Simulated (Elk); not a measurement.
A series in space group F-43m

All 4 crystals share space group F-43m (No. 216) and the same kinds of sites, 2 atoms in the primitive cell. They are database entries and needn't be the stable phases. The set is a selection: crystals with gaps under 0.25 eV or an unconverged potential were left out. Cells are as listed.

Quantity: Kohn-Sham gaps on a k mesh. Level: TB-mBJ, all-electron APW+lo in Elk 11.2.3 with local patches, scalar-relativistic. Semilocal means LDA or PBEsol, as marked.

| crystal | cell (conventional) | k mesh | smearing (eV) | semilocal |
| --- | --- | --- | --- | --- |
| CdSe | a = 6.141 Å | 12×12×12 | 0.03 | PBEsol |
| BeTe | a = 5.540 Å | 16×16×16 | 0.03 | LDA |
| MgTe | a = 6.464 Å | 12×12×12 | 0.03 | LDA |
| ZnS | a = 5.404 Å | 16×16×16 | 0.03 | PBEsol |

Task: Rank them by TB-mBJ gap, lowest first.
A. MgTe
B. CdSe
C. BeTe
D. ZnS

Result: B (2.02 eV), C (2.52 eV), A (3.52 eV), D (3.76 eV).

All values:

| crystal | semilocal gap (eV) | TB-mBJ gap (eV) | c |
| --- | --- | --- | --- |
| CdSe | 0.41 | 2.02 | 1.27 |
| BeTe | 1.77 | 2.52 | 1.18 |
| MgTe | 2.18 | 3.52 | 1.19 |
| ZnS | 1.97 | 3.76 | 1.28 |

Limits of these numbers: no spin-orbit coupling on heavy atoms (CdSe, BeTe, MgTe); TB-mBJ has no energy functional, levels alone carry meaning; the listed cell is idealised, measured hot or off later refinements (BeTe); this zinc-blende form is metastable at ambient conditions (MgTe); an audit marked the listed cell as up to 0.3 per cent off later refinements (ZnS).

Cost: 8 timed runs behind this (inputs of 2 atoms) took 27 to 82 s of wall time each (median 42 s), on one thread of various Arm Neoverse processors. Launch command: `OMP_NUM_THREADS=1 elk`. The hosts were shared, so the times are rough.
